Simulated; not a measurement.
# WN$_{2}$: computed properties

All numbers below come from DFT PBE, scalar-relativistic, plane waves, PAW.

Cutoff 420 eV; k points 12×12×4 on the computed 6-atom cell (Γ-centred); Gaussian smearing, width 0.02 eV; no spin polarisation.

The structure is relaxed at this level of theory with its symmetry kept. Whether it is the stable form of this composition wasn't checked.

```cif
data_structure
_symmetry_space_group_name_H-M 'P6_3/mmc'
_symmetry_Int_Tables_number 194
_cell_length_a 2.9310
_cell_length_b 2.9310
_cell_length_c 7.7861
_cell_angle_alpha 90.000
_cell_angle_beta 90.000
_cell_angle_gamma 120.000
_cell_volume 57.93
loop_
_atom_site_label
_atom_site_type_symbol
_atom_site_symmetry_multiplicity
_atom_site_Wyckoff_symbol
_atom_site_fract_x
_atom_site_fract_y
_atom_site_fract_z
_atom_site_occupancy
W1 W 2 d 0.33333 0.66667 0.75000 1
N1 N 4 e 0.00000 0.00000 0.90965 1
```

Formation energy from the elements' standard states (uncorrected)?

-0.254 eV/atom.

Kohn–Sham band gap?

1.23 eV, indirect from H to (0.268, 0.268, 0.000).

Löwdin character of the top 1 eV of the valence band?

W 5d 55 %, N 2p 42 %.

Löwdin character of the lowest 1 eV of the conduction band?

W 5d 63 %, N 2p 25 %, N 2s 8 %.

Electron masses at the edge by Cartesian direction of the standard setting (m_e; degenerate bands sorted by energy; no spin-orbit coupling)?

x: 0.34; y: 0.44; z: 0.46.

Hole masses at the edge by Cartesian direction of the standard setting (m_e; degenerate bands sorted by energy; no spin-orbit coupling)?

x: 0.47, 0.47; y: 0.47, 0.47; z: 0.48, 0.48.

Bulk modulus?

343 GPa.

Its pressure derivative?

4.3.

Electronic dielectric constant xx, yy, zz of the standard setting (independent particles)?

16.2, 16.2, 11.8.

Bader charges (e)?

W (2 in the cell) 1.81, N (4 in the cell) -0.90.

Spin-orbit coupling is left out, which matters for the bands of heavy elements.

Run times: 14 of the runs behind this needed 3.5 s to 3.8 min of wall time each (median 54 s), on 1 to 4 threads of Arm Neoverse V1 or Intel Xeon Platinum 8259CL (Skylake/Cascade Lake), where recorded. Of these: PBE cell relaxation, 14 s on 4 threads; PBE fixed-volume relaxation (7 runs), 36 to 61 s each on one thread; PBE single point, 2.3 min on one thread. The times give a sense of scale, and aren't a controlled comparison. Some hosts were shared, and the program was a development build.
